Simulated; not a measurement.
NbSb2

**The experiment.** The Crystallography Open Database holds a measured cell of monoclinic NbSb2 (space group C2/m) at 130 K (1994, doi:10.1107/S0108270193010996): axes, shortest first, 3.630, 8.315, 10.218 Å, 22.25 Å³/atom.

Method: r²SCAN, scalar-relativistic; no spin polarisation; PAW, 500 eV, Γ-centred 8×8×4 mesh, 0.05 eV Gaussian smearing; PAW files: the program's generated set soft_2.

```
CELL_PARAMETERS angstrom
5.14088 -1.83971 -0.00989
5.14088 1.83971 -0.00989
-4.20114 0.00000 7.27522
ATOMIC_POSITIONS crystal
Nb 0.15184 0.15184 0.19068
Nb 0.84816 0.84816 0.80932
Sb 0.40459 0.40459 0.10932
Sb 0.59541 0.59541 0.89068
Sb 0.85107 0.85107 0.46432
Sb 0.14893 0.14893 0.53568
```

The chain of runs began from a measured cell (COD), expanded in volume.

The cell above was scaled in volume, and shape and atoms were relaxed at each volume within its symmetry. Energies are counted from the cell above.

Cell and atoms are those of this level's equilibrium.

```
V (Å³/atom)  ΔE (meV/atom)  P from the stress (GPa)
     21.994          12.51                     4.54
     22.452           3.01                     2.14
     22.910           0.00                     0.00
     23.368           2.80                    -1.92
     23.827          10.78                    -3.63
     24.514          31.29                    -5.87
```

Q: Do the energies and the pressures agree? Compare −ΔE/ΔV between neighbouring points (1 meV/Å³ = 0.1602 GPa) with the mean of their pressures.

A: 
| interval (Å³/atom) | −ΔE/ΔV (GPa) | mean P (GPa) |
| --- | --- | --- |
| 21.99 to 22.45 | 3.3 | 3.3 |
| 22.45 to 22.91 | 1.1 | 1.1 |
| 22.91 to 23.37 | -1.0 | -1.0 |
| 23.37 to 23.83 | -2.8 | -2.8 |
| 23.83 to 24.51 | -4.8 | -4.8 |
They differ by 0.03 GPa at most.

Q: What do the two routes give for V0, B0 and B0′?

A: A third-order Birch–Murnaghan fit of the energies: V0 = 22.91 Å³/atom, B0 = 101 GPa, B0′ = 4.6. A polynomial of P in ln V, with B = −dP/d ln V at P = 0: V0 = 22.91 Å³/atom, B0 = 101 GPa, B0′ = 4.6.

B0·V0 = 101.3 GPa × 22.91 Å³ = 14.49 eV/atom sets the scale: near the minimum ΔE ≈ ½ B0 V0 x², with x = V/V0 − 1, and a pressure of 1.0 GPa squeezes the volume by about 1 %. At the ends of the curve: x = −4.0 % predicts 11.6 meV/atom and the run gives 12.5; x = +7.0 % predicts 35.5 meV/atom and the run gives 31.3. The lopsidedness is anharmonic: atoms resist being pushed together more than being pulled apart.

**Comparison.** The computed cell (3.679, 8.401, 10.282 Å, 22.91 Å³/atom) differs from the database's by +3.0 % in volume, about +1.0 % in length. The static lattice lacks zero-point motion and thermal expansion, so this level's own overestimate is larger than the figure.

Spin–orbit coupling, which matters for such heavy elements, is left out. The run is a metal.

Wall times with 6 atoms in the input, where recorded: r2SCAN fixed-volume relaxation (5 runs), 33 to 41 s each; r2SCAN single point, 46 s. They ran on 4 threads of Intel Xeon 6975P-C (Granite Rapids). Launch command: `dft run input.yaml --threads 4 --pin off --max-ram 7168MiB --backend cpu --events-out ev --progress --plain --runs-dir out`. This isn't a like-for-like benchmark. The hosts were shared with other jobs. The program was a development build.
